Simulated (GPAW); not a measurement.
# Ru (P6_3/mmc) in GPAW: a series of runs, part 2 of 2

GPAW 26.7.0. Earlier steps stand in the parts before.

## (5) Relaxation of cell and atoms, M06-L+D3

Input file run.py:

```python
from ase.calculators.mixing import SumCalculator
from ase.filters import FrechetCellFilter
from ase.io import read, write
from ase.optimize import BFGS
from dftd3.ase import DFTD3
from gpaw import GPAW, PW

atoms = read('Ru.xyz')

calc = GPAW(mode=PW(600),
            xc='M06-L',
            kpts={'size': (8, 8, 5), 'gamma': True},
            occupations={'name': 'fermi-dirac', 'width': 0.05},
            nbands=29,
            convergence={'density': 1e-05, 'energy': 1e-05},
            maxiter=150,
            txt='gpaw.txt')
atoms.calc = SumCalculator([calc, DFTD3(method='m06l', damping='d3zero')])
opt = BFGS(FrechetCellFilter(atoms), trajectory='relax.traj', logfile='-')
done = opt.run(fmax=0.02, steps=100)
calc.write('gs.gpw')
write('result.traj', atoms)
print('Converged:', done)
print('Cell:', atoms.cell.cellpar().round(4))
print('Volume:', round(atoms.get_volume(), 4))
print(atoms.get_scaled_positions().round(5))
```

Input file Ru.xyz:

```xyz
2
Lattice="2.7058000000 0.0000000000 0.0000000000 -1.3529000000 2.3432915376 0.0000000000 0.0000000000 0.0000000000 4.2819000000" Properties=species:S:1:pos:R:3 pbc="T T T"
Ru     1.3529000001      0.7810971791      3.2114250000
Ru    -0.0000000001      1.5621943585      1.0704750000
```

Started as:

```console
> OMP_NUM_THREADS=1 python run.py
```

The run converged. Its results:

* Free energy: -35.0207 eV
* Relaxed volume: 13.15 Å³/atom
* Relaxed cell: a = 2.675 Å, b = 2.675 Å, c = 4.244 Å, α = 90.00°, β = 90.00°, γ = 120.00°
* Space group after relaxing (to 0.05 Å): P6_3/mmc (No. 194)
* Energy gained by relaxing: 11.7 meV/atom
* Ionic steps: 5
* Pressure after relaxing: -0.1 GPa
* Band gap on the k mesh: none (metal or under the smearing width)
* Dispersion energy per atom: -0.101 eV

Stress tensor (GPa, compression positive):
```
-0.12  0.00  0.00
 0.00 -0.12  0.00
 0.00  0.00  0.08
```

The path:
| step | energy change (eV) | largest force (eV/Å) | pressure (GPa) | volume (Å³) |
| --- | --- | --- | --- | --- |
| 1 | 0.0000 | 0.0010 | -9.67 | 27.15 |
| 2 | -0.0193 | 0.0004 | -4.55 | 26.68 |
| 3 | -0.0233 | 0.0008 | 0.30 | 26.28 |
| 4 | -0.0234 | 0.0001 | 0.01 | 26.30 |
| 5 | -0.0235 | 0.0003 | -0.05 | 26.30 |

Final structure:
```yaml
crystal:
  lattice:
    - [2.67530, 0.00000, 0.00000]
    - [-1.33765, 2.31687, 0.00000]
    - [0.00000, 0.00000, 4.24353]
  atoms:
    - { symbol: Ru, position: [0.66667, 0.33333, 0.75000] }
    - { symbol: Ru, position: [0.33333, 0.66667, 0.25000] }
```

Levels at points of the mesh, in eV from the Fermi level:
| k point | band 12 | band 13 | band 14 | band 15 | band 16 | band 17 | band 18 | band 19 | band 20 | band 21 |
| --- | --- | --- | --- | --- | --- | --- | --- | --- | --- | --- |
| (0.00, 0.00, 0.00) | -2.73 | -2.53 | -2.00 | -2.00 | -1.43 | -1.43 | 1.19 | 1.19 | 1.26 | 11.15 |
| (0.50, 0.50, 0.00) | -3.16 | -2.17 | -1.85 | -1.56 | 1.53 | 1.96 | 2.00 | 4.31 | 6.61 | 11.80 |

Caveat: the real-space grid changes only in steps as the cell moves; the PAW data sets were made with another functional, which shifts forces and pressure a little; pairwise dispersion overbinds metals, which lowers pressure and volume.

## (6) Single point, PBE

Input file run.py:

```python
from ase.dft.bandgap import bandgap
from ase.io import read, write
from ase.units import GPa
from gpaw import GPAW, PW

atoms = read('Ru.cif')

calc = GPAW(mode=PW(340),
            xc='PBE',
            kpts={'size': (8, 8, 5), 'gamma': True},
            occupations={'name': 'fermi-dirac', 'width': 0.05},
            nbands=29,
            convergence={'density': 1e-05, 'energy': 1e-05},
            maxiter=100,
            txt='gpaw.txt')
atoms.calc = calc
energy = atoms.get_potential_energy()
forces = atoms.get_forces()
stress = atoms.get_stress()
calc.write('gs.gpw')
write('result.traj', atoms)
print(f'Energy: {energy:.6f} eV')
print('Forces (eV/A):')
print(forces.round(4))
print('Stress (GPa):', (stress / GPa).round(3))
print('Fermi level:', round(calc.get_fermi_level(), 4), 'eV')
print(f'Gap: {bandgap(calc)[0]:.4f} eV, direct: {bandgap(calc, direct=True)[0]:.4f} eV')
```

Input file Ru.cif:

```cif
data_Ru
_cell_length_a 2.70580000
_cell_length_b 2.70580000
_cell_length_c 4.28190000
_cell_angle_alpha 90.00000000
_cell_angle_beta 90.00000000
_cell_angle_gamma 120.00000000
_space_group_name_H-M_alt 'P6_3/mmc'
_space_group_name_Hall '-P 6c 2c'
_space_group_IT_number 194
loop_
_space_group_symop_operation_xyz
'x,y,z'
'-x,-y,-z'
'x-y,x,z+1/2'
'-x+y,-x,-z+1/2'
'-y,x-y,z'
'y,-x+y,-z'
'-x,-y,z+1/2'
'x,y,-z+1/2'
'-x+y,-x,z'
'x-y,x,-z'
'y,-x+y,z+1/2'
'-y,x-y,-z+1/2'
'-y,-x,-z+1/2'
'y,x,z+1/2'
'-x,-x+y,-z'
'x,x-y,z'
'-x+y,y,-z+1/2'
'x-y,-y,z+1/2'
'y,x,-z'
'-y,-x,z'
'x,x-y,-z+1/2'
'-x,-x+y,z+1/2'
'x-y,-y,-z'
'-x+y,y,z'
loop_
_atom_site_label
_atom_site_type_symbol
_atom_site_symmetry_multiplicity
_atom_site_Wyckoff_symbol
_atom_site_fract_x
_atom_site_fract_y
_atom_site_fract_z
_atom_site_occupancy
Ru1 Ru 2 c 0.6666666667 0.3333333333 0.7500000000 1
```

Potentials or basis: GPAW PAW data sets (gpaw-data 1.2.1), pw.

Started as:

```console
> OMP_NUM_THREADS=1 python run.py
```

These settings aren't checked as converged: the numbers below hold their error.

What came out:

| Quantity | Value |
| --- | --- |
| Free energy | -18.5195 eV |
| Pressure | -5.6 GPa |
| Band gap on the k mesh | none (metal or under the smearing width) |

Caveat: the cutoff is short for stress and forces, so pressures can be off by a GPa or more.

## (7) Overview

| task | level | cell | k mesh | smearing | optimizer | fmax | max steps | gap on the mesh (eV) | pressure (GPa) |
| --- | --- | --- | --- | --- | --- | --- | --- | --- | --- |
| single point | PBE | as given | 11 × 11 × 6 | gaussian 0.027 eV | - | - | - | none | 3.6 |
| single point | PBE | as given | 11 × 11 × 6 | gaussian 0.028 eV | - | - | - | none | 3.6 |
| single point | PBE | as given | 11 × 11 × 6 | gaussian 0.1 eV | - | - | - | none | 3.6 |
| relaxation of cell and atoms | M06-L+D3 | relaxed | 8 × 8 × 5 | fermi-dirac 0.05 eV | BFGS | 0.02 eV/Å | 100 | none | -0.1 |

Alike in all rows: potentials or basis GPAW PAW data sets (gpaw-data 1.2.1), pw; no spin polarisation; cutoff (eV) 600.

Every run on the cell as given and a fine mesh finds a metal.

Caveats: the real-space grid changes only in steps as the cell moves (some runs); the PAW data sets were made with another functional, which shifts forces and pressure a little (some runs); pairwise dispersion overbinds metals, which lowers pressure and volume (some runs).

Total energies depend on the potentials used, so only differences within one code and one set of settings carry meaning.
